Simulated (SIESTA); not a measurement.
SiO2:

```
Si O
1.0
     4.91497    0.00000    0.00000
    -2.45748    4.25649    0.00000
     0.00000    0.00000    5.43130
Si O
3 6
Direct
  0.46891 0.00000 0.33333
  0.00000 0.46891 0.66667
  0.53109 0.53109 0.00000
  0.85583 0.58661 0.88178
  0.73078 0.14417 0.54844
  0.41339 0.26922 0.21511
  0.14417 0.73078 0.45156
  0.58661 0.85583 0.11822
  0.26922 0.41339 0.78489
```

The cell comes from a database or a generator and needn't be the stable form of this composition.

Base run:

- Program: SIESTA 5.4.2
- Functional: LDA
- Potentials or basis: PseudoDojo 0.4 standard (LDA files)
- Basis: DZP (energy shift 0.003 Ry)
- Grid cutoff: 800 Ry
- Energy shift: 0.003 Ry
- k mesh: 6 × 6 × 5
- Occupations: fermi-dirac, width 0.05 eV
- Spin: no spin polarisation

Its results: band gap on the k mesh 5.88 eV, indirect (least direct gap 6.20 eV); pressure -0.9 GPa; largest force 0.246 eV/Å.

The run is repeated on the same cell with these changes: functional from LDA to PBE; potentials or basis from PseudoDojo 0.4 standard (LDA files) to PseudoDojo 0.4 standard (PBE files). What comes out?

Band gap on the k mesh 6.03 eV, indirect (least direct gap 6.34 eV); pressure 7.7 GPa; largest force 0.657 eV/Å.

Caveats: the basis of atomic orbitals isn't converged, which shifts pressures, moduli and gaps.

Wall-clock times with 9 atoms in the input: LDA band structure, 1.9 min; PBE band structure, 2 min. They ran on one thread of Arm Neoverse V1. Launch command: `siesta < SiO2.fdf > SiO2.out 2>&1`. This isn't a like-for-like benchmark. The hosts were shared with other jobs, which can slow a run.
